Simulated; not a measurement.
Cost of a DFT run on Ca₈TeF₁₅

```yaml
crystal:
  lattice:
    - [0.0, 5.5160519364, 5.5160519364]
    - [5.5160519364, 0.0, 5.5160519364]
    - [5.5160519364, 5.5160519364, 0.0]
  atoms:
    - { symbol: Ca, position: [0.0, 0.0, 0.0] }
    - { symbol: Ca, position: [0.0, 0.0, 0.5] }
    - { symbol: Ca, position: [0.0, 0.5, 0.0] }
    - { symbol: Ca, position: [0.0, 0.5, 0.5] }
    - { symbol: Ca, position: [0.5, 0.0, 0.0] }
    - { symbol: Ca, position: [0.5, 0.0, 0.5] }
    - { symbol: Ca, position: [0.5, 0.5, 0.0] }
    - { symbol: Ca, position: [0.5, 0.5, 0.5] }
    - { symbol: Te, position: [0.375, 0.375, 0.375] }
    - { symbol: F, position: [0.375, 0.375, 0.875] }
    - { symbol: F, position: [0.375, 0.875, 0.375] }
    - { symbol: F, position: [0.375, 0.875, 0.875] }
    - { symbol: F, position: [0.875, 0.375, 0.375] }
    - { symbol: F, position: [0.875, 0.375, 0.875] }
    - { symbol: F, position: [0.875, 0.875, 0.375] }
    - { symbol: F, position: [0.875, 0.875, 0.875] }
    - { symbol: F, position: [0.125, 0.125, 0.125] }
    - { symbol: F, position: [0.125, 0.125, 0.625] }
    - { symbol: F, position: [0.125, 0.625, 0.125] }
    - { symbol: F, position: [0.125, 0.625, 0.625] }
    - { symbol: F, position: [0.625, 0.125, 0.125] }
    - { symbol: F, position: [0.625, 0.125, 0.625] }
    - { symbol: F, position: [0.625, 0.625, 0.125] }
    - { symbol: F, position: [0.625, 0.625, 0.625] }
total_charge: -1
kpoints:
  mp_grid: { grid: [3, 3, 3] }
scf:
  occupations: { method: fermi_dirac, width: 0.01 }
hamiltonian:
  xc: pbe
  pseudopotentials: { kind: paw }
output:
  forces: true
  stress: true
  populations: true
  efg: { quadrupole_moments_barn: { Ca: -0.0408 }, contact_densities: true }
```

```sh
dft run input.yaml --threads 1 --pin off --max-ram 2560MiB --backend cpu --events-out ev --progress --plain --runs-dir out
```

It runs on 1 thread of Intel Xeon Platinum 8488C (Sapphire Rapids) (x86_64; 64 cores open to the job, memory cap 2.5 GiB, no GPU), a shared host with a load of 0.7 a core.

(1) How much time and memory should be set aside?

## Answers

(1) About 31 s of wall time (30 s of CPU time) and 0.8 GiB. The run holds 202 valence electrons in 125 bands, about 6567 plane waves a k-point and 4 irreducible k-points, and took 10 SCF iterations. Times on a shared host vary by tens of per cent.
